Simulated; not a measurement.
**MnHg: strain energy, fitted**

MnHg, Pm-3m, a = 3.324 Å. The structure is a COD entry; whether it is the stable form wasn't checked. The program: PBE, PAW, 420 eV, Γ-centred 16×16×16 mesh on 2 atoms, Gaussian smearing 0.10 eV; collinear spin, largest moment 3.9 μB. Series: strain along c alone, the other axes held, atoms fixed by symmetry; x is the strain in per cent. y is the free energy over the unstrained cell, V0 = 18.368 Å³/atom.

| x (%) | y (meV/atom) |
| --- | --- |
| -4.5 | ? |
| -3.0 | 3.98 |
| -1.5 | 0.91 |
| 0.0 | 0.00 |
| 1.5 | 1.29 |
| 3.0 | 4.31 |
| 4.5 | 9.14 |

Task: Fit y = c2 x² + c3 x³ to the other rows, turn c2 into a modulus, and predict the missing energy.

Result: Least squares on the rows shown. y = 0.4511 x² + 0.001084 x³. In eV per unit strain² c2 is 4.511; this is C33 with relaxed ions (E = ½ C33 V0 ε²): 2 × 4.511 × 160.2 / (18.368) = 79 GPa. The unstrained cell keeps some stress along the strain, worth a slope of 0.16 meV/atom per %, which the form leaves out. With a term in x⁴ added, the coefficient of x² becomes 0.4936, 9 % more, which shows how far this figure hangs on the form. At x = -4.5 the fit asked for gives 9.04 meV/atom. The run gave 9.47 meV/atom, so the fit is 0.43 meV/atom too low, 4.5 % of the span of the series, against an rms of 0.17 meV/atom on the fitted rows. The row lies outside the fitted range. With a term in x⁴ added, a fit to the same known rows predicts 7.87 meV/atom, further off still.

Only parallel moments were tried here. Spin–orbit coupling is left out, which can shift energies with elements as heavy as these.

Cost: 7 of the runs behind this (PBE single point; inputs of 2 atoms) needed 18 to 49 s of wall time each (median 47 s), on one thread of Arm Neoverse V2. Launch command: `dft run input.yaml --threads 1 --pin off --max-ram 2560MiB --backend cpu --events-out ev --progress --plain --runs-dir out`. The hosts were shared with other jobs. The program was a development build.
